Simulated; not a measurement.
## Calculated gradients around a point defect for BeSe with arsenic replacing Se

Defect: arsenic replacing Se, cell charge -1, 54 atoms; a supercell of BeSe (zinc blende type, F-43m) built from a computed structure from the Materials Project (it need not be an observed phase), with the ions relaxed around the defect (PBE).

Space group F-43m (No. 216); a = 15.5038 Å.

| site | Wyckoff | site symmetry | x | y | z |
| --- | --- | --- | --- | --- | --- |
| Be1 | 4a | -43m | 0.0000 | 0.0000 | 0.0000 |
| Be2 | 48h | ..m | 0.1664 | 0.9991 | 0.1664 |
| Be5 | 16e | .3m | 0.3308 | 0.8308 | 0.1692 |
| Be9 | 16e | .3m | 0.6666 | 0.6666 | 0.3334 |
| Be15 | 24f | 2.mm | 0.5000 | 0.6679 | 0.5000 |
| As | 4d | -43m | 0.2500 | 0.7500 | 0.2500 |
| Se29 | 48h | ..m | 0.4169 | 0.7498 | 0.4169 |
| Se32 | 16e | .3m | 0.5833 | 0.5833 | 0.4167 |
| Se36 | 16e | .3m | 0.9167 | 0.4167 | 0.5833 |
| Se42 | 24g | 2.mm | 0.7500 | 0.4168 | 0.7500 |

One atom of each set is listed; the run and its k-mesh use a cell of 54 atoms with edges of 10.96, 10.96, 10.96 Å.

Computed with an electronic-structure code: DFT, PBE, plane waves and PAW, scalar-relativistic, 420 eV cutoff, Γ-centred 2×2×2 k-points, Fermi–Dirac smearing 0.01 eV, cell charge -1.

C_Q = eQV_zz/h, which is 24.18 MHz for Q = 1 b and V_zz = 10²¹ V/m²; η = (V_xx − V_yy)/V_zz.

Moments used: Q(75As) = 311.0 mb; Q(9Be) = 52.88 mb. A dash for C_Q marks nuclei without such a moment.

(1) List the sites by distance from the defect with their parameters.

Answers

(1) The run is not spin-polarised.

```json
{"site": "As", "atoms alike": "1", "distance (Å)": "0.00", "to the next image (Å)": "10.96", "V_zz (10²¹ V/m²)": "0.00", "η": "–", "C_Q (MHz)": "0"}
{"site": "Be5", "atoms alike": "4", "distance (Å)": "2.17", "to the next image (Å)": "9.28", "V_zz (10²¹ V/m²)": "-0.51", "η": "0.00", "C_Q (MHz)": "-0.649"}
{"site": "Se29", "atoms alike": "12", "distance (Å)": "3.66", "to the next image (Å)": "7.30", "V_zz (10²¹ V/m²)": "-2.31", "η": "0.21", "C_Q (MHz)": "–"}
{"site": "Be2", "atoms alike": "12", "distance (Å)": "4.28", "to the next image (Å)": "7.65", "V_zz (10²¹ V/m²)": "-0.045", "η": "0.95", "C_Q (MHz)": "-0.057"}
{"site": "Se42", "atoms alike": "6", "distance (Å)": "5.17", "to the next image (Å)": "8.17", "V_zz (10²¹ V/m²)": "0.19", "η": "0.76", "C_Q (MHz)": "–"}
{"site": "Be15", "atoms alike": "6", "distance (Å)": "5.63", "to the next image (Å)": "5.63", "V_zz (10²¹ V/m²)": "0.070", "η": "0.64", "C_Q (MHz)": "0.089"}
{"site": "Se36", "atoms alike": "4", "distance (Å)": "6.33", "to the next image (Å)": "6.33", "V_zz (10²¹ V/m²)": "0.45", "η": "0.00", "C_Q (MHz)": "–"}
{"site": "Se32", "atoms alike": "4", "distance (Å)": "6.33", "to the next image (Å)": "6.33", "V_zz (10²¹ V/m²)": "0.32", "η": "0.00", "C_Q (MHz)": "–"}
{"site": "Be9", "atoms alike": "4", "distance (Å)": "6.71", "to the next image (Å)": "6.71", "V_zz (10²¹ V/m²)": "-0.011", "η": "0.00", "C_Q (MHz)": "-0.015"}
{"site": "Be1", "atoms alike": "1", "distance (Å)": "6.71", "to the next image (Å)": "6.71", "V_zz (10²¹ V/m²)": "0.00", "η": "–", "C_Q (MHz)": "0"}
```

In the pure host every site is cubic and has no gradient, so all of these come from the defect and its images; values under about 0.05 can also be noise of the relaxation.

The impurity has 4 Be at 2.17 Å.

The defect repeats with the cell of 54 atoms, so it feels its images. Be15, Se36, Se32, Be9 and Be1 lie about as near to a second image as to the first, so V_zz and η there (zeros too) aren't those beside a lone defect. The relaxation keeps the site symmetry -43m of the start, so the impurity can't leave its site; a start off the site could end lower. A uniform background compensates the cell's charge.

The relaxation (3 steps) took 4.3 min of wall time (4.3 min of CPU time) and 2.2 GiB at its peak, on 1 thread of AMD EPYC 7R43 64-Core Processor (Zen 3) (x86_64; 2 cores open to the job, memory cap 3.0 GiB, no GPU), a shared host with a load of 0.6 a core.
